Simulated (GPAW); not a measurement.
The system is TlCl.

```
CELL_PARAMETERS angstrom
3.83400 0.00000 0.00000
0.00000 3.83400 0.00000
0.00000 0.00000 3.83400
ATOMIC_POSITIONS crystal
Tl 0.00000 0.00000 0.00000
Cl 0.50000 0.50000 0.50000
```

- Program: GPAW 26.7.0
- Task: relaxation of cell and atoms
- Functional: BLYP
- Potentials or basis: PAW data sets generated in the run's folder for this functional
- Cutoff: 600 eV
- Basis: pw
- k mesh: 7 × 7 × 7
- Occupations: fermi-dirac, width 0.05 eV
- Spin: no spin polarisation

At the start: pressure 3.5 GPa; volume 28.18 Å³/atom.

Problem. How do energy, volume and symmetry change on relaxing?

Solution. Over 4 steps the energy falls by 40.1 meV/atom and the volume is 32.13 Å³/atom (+14.0 %); space group Pm-3m (No. 221, to 0.05 Å).

The path:
```tsv
step	energy change (eV)	largest force (eV/Å)	pressure (GPa)	volume (Å³)
1	0.0000	0.0000	3.48	56.36
2	-0.0154	0.0000	3.04	57.10
3	-0.0782	0.0000	0.41	63.14
4	-0.0803	0.0000	0.06	64.26
```

Final structure:
```
Tl Cl
1.0
     4.00539    0.00000    0.00000
     0.00000    4.00539    0.00000
     0.00000    0.00000    4.00539
Tl Cl
1 1
Direct
  0.00000 0.00000 0.00000
  0.50000 0.50000 0.50000
```

Caveat: the real-space grid changes only in steps as the cell moves; the volume moved by +14 % from the deposited cell, more than functionals usually miss.

Time and hardware: the BLYP cell relaxation behind this (2 atoms in its input) needed 77 s of wall time on one thread of Intel Xeon at 2.7 GHz. The host was shared with other jobs, which can slow a run.
